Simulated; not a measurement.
**Relaxation of FeB**

Level of theory: DFT PBEsol, scalar-relativistic, plane waves, PAW. Settings: 420 eV cutoff, 16×16×16 k-mesh, Gaussian smearing of 0.10 eV, no spin polarisation.

What was changed in AlFe: Al → B on all its sites, cell and atoms relaxed.

Command:

```bash
dft run input.yaml --threads 1 --pin off --max-ram 2560MiB --backend cpu --events-out ev --progress --plain --runs-dir out
```

Input:

```yaml
crystal:
  lattice:
    - [2.4634891092, 0.0, 0.0]
    - [0.0, 2.4634891092, 0.0]
    - [0.0, 0.0, 2.4634891092]
  atoms:
    - { symbol: B, position: [0.0, 0.0, 0.0] }
    - { symbol: Fe, position: [0.5, 0.5, 0.5] }
basis:
  ecutwfc: 420
kpoints:
  mp_grid: { grid: [16, 16, 16] }
hamiltonian:
  xc: pbesol
scf:
  occupations: { method: gaussian, width: 0.1 }
output:
  forces: true
  stress: true
  eigenvalues: true
relax:
  adjacent_minimum: "off"
  f_tol: 0.01
  max_steps: 60
  cell: { stress_tol: 0.1 }
```

F is the free energy. Steps run on the plane waves of an earlier cell, but the last one, and at times one on the way, on a freshly chosen basis, so a repeated geometry can differ a little in energy.

Steps:

```
step F − F(1) (eV) largest force component (eV/Å) V (Å³/atom) P (GPa)
   1         0.0000                           0.000        7.475    -0.71
   2        -0.0001                           0.000        7.468    -0.35
   3        -0.0001                           0.000        7.460     0.00
   4        -0.0001                           0.000        7.460     0.00
```

Relaxed structure:

```xyz
2
Lattice="2.4618 0.0000 0.0000 0.0000 2.4618 0.0000 0.0000 0.0000 2.4618" Properties=species:S:1:pos:R:3 pbc="T T T"
B     0.0000    0.0000    0.0000
Fe    1.2309    1.2309    1.2309
```

The structure is cubic, space group Pm-3m (No. 221). Conventional cell: a = 2.462 Å, b = 2.462 Å, c = 2.462 Å, α = 90.00°, β = 90.00°, γ = 90.00°. B (site symmetry m-3m) has 8 Fe at 2.13 Å as nearest neighbours. Fe (site symmetry m-3m) is surrounded by 8 B at 2.13 Å.

The run converged. The run took 10 s on 1 thread of Arm Neoverse V1, on a shared host, peak memory 0.33 GiB.